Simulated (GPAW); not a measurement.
# TiO (P-6m2) in GPAW: single point with r2SCAN

Aim: the single point of TiO with r2SCAN.

Program: GPAW 26.7.0. These are calculated values, not measurements. Logs are shortened: lines on timing, memory, paths and dates and some standing lists are left out, and cuts for length are marked. The log counts tension as positive stress, the text compression.

## Step 1: The structure

Symmetry: P-6m2, No. 187, hexagonal system. The conventional cell has a = 3.031 Å, b = 3.031 Å, c = 3.238 Å, α = 90.00°, β = 90.00°, γ = 120.00°. Ti (site symmetry -6m2) has 6 O at 2.38 Å as nearest neighbours. O (site symmetry -6m2) is surrounded by 6 Ti at 2.38 Å.

## Step 2: Single point, r2SCAN

Contents of run.py:

```python
from ase.dft.bandgap import bandgap
from ase.io import read, write
from ase.units import GPa
from gpaw import GPAW, PW

atoms = read('POSCAR')

calc = GPAW(mode=PW(550),
            xc='MGGA_X_R2SCAN+MGGA_C_R2SCAN',
            kpts={'size': (8, 8, 7), 'gamma': True},
            occupations={'name': 'fermi-dirac', 'width': 0.05},
            nbands=19,
            maxiter=120,
            txt='gpaw.txt')
atoms.calc = calc
energy = atoms.get_potential_energy()
forces = atoms.get_forces()
stress = atoms.get_stress()
calc.write('gs.gpw')
write('result.traj', atoms)
print(f'Energy: {energy:.6f} eV')
print('Forces (eV/A):')
print(forces.round(4))
print('Stress (GPa):', (stress / GPa).round(3))
print('Fermi level:', round(calc.get_fermi_level(), 4), 'eV')
print(f'Gap: {bandgap(calc)[0]:.4f} eV, direct: {bandgap(calc, direct=True)[0]:.4f} eV')
```

Contents of POSCAR:

```
TiO
1.0
    3.0310000000      0.0000000000      0.0000000000
   -1.5155000000      2.6249229989      0.0000000000
    0.0000000000      0.0000000000      3.2377000000
Ti O
1 1
Direct
    0.6666666667      0.3333333333      0.0000000000
    0.0000000000      0.0000000000      0.5000000000
```

Potentials or basis: GPAW PAW data sets (gpaw-data 1.2.1), pw.

On the command line:

```sh
$ OMP_NUM_THREADS=1 python run.py
```

gpaw.txt:

```text
__  _  _
 | _ |_)|_||  |
 |__||  | ||/\| - 26.7.0

Input parameters:
  mode=PW(ecut=550.0),
  kpts=MonkhorstPack(size=(8, 8, 7), gamma=True),
  maxiter=120,
  nbands=19,
  occupations=Occupations(name='fermi-dirac', width=0.05),
  xc=XC(name='MGGA_X_R2SCAN+MGGA_C_R2SCAN')

Diagonalizing LCAO Hamiltonian
Converting LCAO to pw mode

       O

            Ti

Atoms  # Å, Bohr magnetons
|   | symbol |        x |        y |        z |    initial magnetic moments |
|---|--------|----------|----------|----------|-----------------------------|
| 0 |     Ti | 1.515500 | 0.874974 | 0.000000 | ( 0.0000,  0.0000,  0.0000) |
| 1 |      O | 0.000000 | 0.000000 | 1.618850 | ( 0.0000,  0.0000,  0.0000) |

Unit cell  # Å
| periodic |         x |        y |        z |  lengths |     angles |
|----------|-----------|----------|----------|----------|------------|
|      yes |  3.031000 | 0.000000 | 0.000000 | 3.031000 |  90.000000 |
|      yes | -1.515500 | 2.624923 | 0.000000 | 3.031000 |  90.000000 |
|      yes |  0.000000 | 0.000000 | 3.237700 | 3.237700 | 120.000000 |

Number of symmetries: 12
Symmetry operations  # r_c * U_cc + t_c -> r_c
|    | kind |            matrix            |
|----|------|------------------------------|
|  0 |  σ   |  1, 1, 0,  0,-1, 0,  0, 0, 1 |
|  1 |  C2  |  1, 1, 0,  0,-1, 0,  0, 0,-1 |
|  2 |  E   |  1, 0, 0,  0, 1, 0,  0, 0, 1 |
|  3 |  σ   |  1, 0, 0,  0, 1, 0,  0, 0,-1 |
|  4 |  C3  |  0, 1, 0, -1,-1, 0,  0, 0, 1 |
|  5 |  S3  |  0, 1, 0, -1,-1, 0,  0, 0,-1 |
|  6 |  σ   |  0,-1, 0, -1, 0, 0,  0, 0, 1 |
|  7 |  C2  |  0,-1, 0, -1, 0, 0,  0, 0,-1 |
|  8 |  σ   | -1, 0, 0,  1, 1, 0,  0, 0, 1 |
|  9 |  C2  | -1, 0, 0,  1, 1, 0,  0, 0,-1 |
| 10 |  C3  | -1,-1, 0,  1, 0, 0,  0, 0, 1 |
| 11 |  S3  | -1,-1, 0,  1, 0, 0,  0, 0,-1 |

BZ-sampling:
  Number of BZ points: 448
  Number of IBZ points: 40

  Monkhorst-Pack size: [8, 8, 7]
  Monkhorst-Pack shift: [0.0625, 0.0625, 0.0]

K-points  # in reciprocal-cell coordinates
|     |                                coordinates |     weight |
|-----|--------------------------------------------|------------|
|   0 | (  0.00000000,   0.00000000,   0.00000000) | 0.00223214 |
|   1 | (  0.00000000,   0.00000000,   0.14285714) | 0.00446429 |
|   2 | (  0.00000000,   0.00000000,   0.28571429) | 0.00446429 |
|   3 | (  0.00000000,   0.00000000,   0.42857143) | 0.00446429 |
|   4 | (  0.12500000,   0.00000000,   0.00000000) | 0.01339286 |
|   5 | (  0.12500000,   0.00000000,   0.14285714) | 0.02678571 |
|   6 | (  0.12500000,   0.00000000,   0.28571429) | 0.02678571 |
|   7 | (  0.12500000,   0.00000000,   0.42857143) | 0.02678571 |
|   8 | (  0.25000000,  -0.12500000,   0.00000000) | 0.01339286 |
|   9 | (  0.25000000,  -0.12500000,   0.14285714) | 0.02678571 |
| ... |                                            |            |
|  39 | (  0.50000000,   0.50000000,   0.42857143) | 0.01339286 |

Plane wave coefficients: 770
Cutoff: 550.0 eV

Spin-components: 1 (collinear spins)
Bands:           19
Projectors:      11
Spin-degeneracy: 2
Datatype:        complex128

Parallelization:
  kpt:    1
  domain: 1
  band:   1

Density:
  Valence electrons: 18.0
  Components: 1
  Grid points: [18 18 18]
  Charge: 0.0  # |e|

Potential:
  Grid points: [18 18 18]

species:
  Ti:
    name:    Titanium
    Z:       22.0
    valence: 12
    core:    10
    charge:  0.0  # [|e|]
    compensation charges:
      type: gauss
      rc: 0.38  # [Å]
      lmax: 2
    cutoffs:
      filter: 2.23  # [Å]
      core: 1.02  # [Å]
    projectors
    | kind |    occ | energy [eV] | rcut [Å] |
    |------|--------|-------------|----------|
    |   3s |  2.000 |     -62.623 |    1.270 |
    |   4s |  2.000 |      -4.466 |    1.270 |
    |   3p |  6.000 |     -38.862 |    1.058 |
    |   4p |  0.000 |      -1.466 |    1.058 |
    |   3d |  2.000 |      -4.258 |    1.058 |
    |    d |        |      22.953 |    1.058 |

    Using partial waves for Ti as LCAO basis

  O:
    name:    Oxygen
    Z:       8.0
    valence: 6
    core:    2
    charge:  0.0  # [|e|]
    compensation charges:
      type: gauss
      rc: 0.21  # [Å]
      lmax: 2
    cutoffs:
      filter: 1.17  # [Å]
      core: 0.83  # [Å]
    projectors
    | kind |    occ | energy [eV] | rcut [Å] |
    |------|--------|-------------|----------|
    |   2s |  2.000 |     -23.961 |    0.688 |
    |   2p |  4.000 |      -9.029 |    0.598 |
    |    s |        |       3.251 |    0.688 |
    |    p |        |      18.182 |    0.598 |
    |    d |        |       0.000 |    0.619 |

    Using partial waves for O as LCAO basis

Reference energy: -25264.866583  # eV

eigensolver:
  PPCG
  Converge bands: occupied
  niter=2

density mixing:
  MSR1-Mixer
  Pratt-step length: 0.05
  Maximum mixing coefficient: 0.75
  Old densities: 10
  SVD Regularization: 0.005
  Good broyden scale: 1.0
  Trust region scale: 1.0
  Backstep threshold: 4.0
  History deletion threshold: 6.0
  Fourier metric: weight=20.0, sigma=0.015

occupation numbers:
  Fermi-Dirac:
    width: 0.0500  # eV

poisson solver:
  ecut: 4400.0  # eV

xc functional:
  name: MGGA_X_R2SCAN+MGGA_C_R2SCAN with 2 nearest neighbor stencil

convergence criteria:
- Maximum [total energy] change in last 3 cyles: 0.0005 eV / valence electron
- Maximum integral of absolute [dens]ity change: 0.0001 electrons / valence electron
- Maximum integral of absolute [eigenst]ate change: 4e-08 eV^2 / valence electron
maximum number of iterations: 120

SCF iterations
|iter     | |      energy | eigst |  dens |
|---------|-|-------------|-------|-------|
|iter:   1| |  -29.495233 | -0.13 |       |
|iter:   2| |  -22.369194 | -1.82 | -0.99 |
|iter:   3| |  -22.366547 | -1.18 | -1.02 |
|iter:   4| |  -21.703633 | -0.91 | -1.17 |
|iter:   5| |  -21.695573 | -3.14 | -1.72 |
|iter:   6| |  -21.701059c| -3.46 | -2.13 |
|iter:   7| |  -21.701210c| -4.87 | -2.97 |
|iter:   8| |  -21.701228c| -5.96 | -3.44 |
|iter:   9| |  -21.701228c| -7.35 | -4.01c|
|iter:  10| |  -21.701228c| -7.49c| -4.89c|

Converged in 10 steps
Energy contributions relative to reference atoms: (reference = -25264.866583)

Energy contributions:
  Kinetic:          -6.584322
  Coulomb:           2.633857
  Zero:             -0.109139
  External:          0.000000
  Xc:              -17.641461
  Entropy:          -0.000326
  Spinorbit:         0.000000
  ----------------------------
  Free energy:     -21.701391
  Extrapolated:    -21.701228

dipole moment: (-1.743481, -8.856836, -10.310254)  # |e|*Ang

Fermi level: 8.031
Eigenvalues  # (at kpt = [0.000, 0.000, 0.000])
| band index |      eig [eV] | occ [0-2] |
|------------|---------------|-----------|
|          0 |       -52.414 |     2.000 |
|          1 |       -27.625 |     2.000 |
|          2 |       -27.345 |     2.000 |
|          3 |       -27.345 |     2.000 |
|          4 |       -12.806 |     2.000 |
|          5 |         3.341 |     2.000 |
[... 9 lines left out ...]
|         15 |        23.202 |     0.000 |
|         16 |        24.732 |     0.000 |
|        ... |               |           |
|         18 |        26.462 |     0.000 |

Gap: 0.284 eV
Transition (v -> c):
  (s=0, k=3, n=8, [0.00, 0.00, 0.43]) -> (s=0, k=3, n=9, [0.00, 0.00, 0.43])
No difference between direct/indirect transitions

Forces  # eV/Ang
|       x |       y |       z |
|---------|---------|---------|
| 0.00000 | 0.00000 | 0.00000 |  # Ti   0
| 0.00000 | 0.00000 | 0.00000 |  # O    1

Stress tensor  # eV/Ang^3
|        x |        y |        z |
|----------|----------|----------|
| 0.246156 | 0.000000 | 0.000000 |
| 0.000000 | 0.246156 | 0.000000 |
| 0.000000 | 0.000000 | 0.376193 |

# Writing to gs.gpw (mode='')
```

It took 21 s on 1 thread of Intel Xeon 6975P-C (Granite Rapids), shared host; peak memory 0.23 GiB.

These settings aren't checked as converged: the numbers below hold their error.

What came out:

```
Free energy            : -21.7014 eV
Pressure               : -46.4 GPa
Band gap on the k mesh : 0.28 eV, direct
```

Caveat: the cutoff is short for stress and forces, so pressures can be off by a GPa or more; the pressure on the cell as given is tens of GPa; the PAW data sets were made with another functional, which shifts forces and pressure a little; an odd mesh through Γ misses points on the zone boundary, where band edges often lie.
